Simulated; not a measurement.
Crystal: LaS.

```
CELL_PARAMETERS angstrom
0.00000 2.92700 2.92700
2.92700 0.00000 2.92700
2.92700 2.92700 0.00000
ATOMIC_POSITIONS crystal
La 0.00000 0.00000 0.00000
S 0.50000 0.50000 0.50000
```

- Program: an electronic-structure code
- Task: relaxation of cell and atoms
- Functional: revPBE
- Dispersion: D3(BJ)
- Potentials or basis: built-in PAW
- Cutoff: 420 eV (not typed: the program's choice for these potentials)
- k mesh: 8 × 8 × 8
- Occupations: fermi-dirac, width 0.05 eV
- Spin: no spin polarisation

At the start: volume 25.08 Å³/atom.

**Question.** How do energy, volume and symmetry change on relaxing?

**Answer.** It ends after 4 steps and the volume is 24.32 Å³/atom (-3.0 %); space group Fm-3m (No. 225, to 0.05 Å).

Step by step:
```csv
step,energy change (eV),largest force (eV/Å),volume (Å³)
1,0.0000,0.0000,50.15
2,-0.0121,0.0000,48.74
3,-0.0122,0.0000,48.64
4,-0.0121,0.0000,48.64
```

Final structure:
```yaml
crystal:
  lattice:
    - [0.00000, 2.89730, 2.89730]
    - [2.89730, 0.00000, 2.89730]
    - [2.89730, 2.89730, 0.00000]
  atoms:
    - { symbol: La, position: [0.00000, 0.00000, 0.00000] }
    - { symbol: S, position: [0.50000, 0.50000, 0.50000] }
```

Caveat: the plane-wave basis is chosen anew once the cell has moved, so the energies of steps on either side of that aren't comparable; pairwise dispersion overbinds metals, which lowers pressure and volume; the PAW data sets come from PBE, with cores solved anew for the run's functional, which leaves a small shift of forces and pressure.

Timing: the revPBE+D3(BJ) cell relaxation behind this (2 atoms in its input) needed 2.2 s of wall time on 2 threads of Intel Xeon 6975P-C (Granite Rapids), with a peak memory of 0.41 GiB. Command: `dft run input.yaml --threads 2 --pin off --max-ram 5632MiB --backend cpu --events-out ev --progress --plain --runs-dir out`. The host was shared with other jobs. The program was a development build.
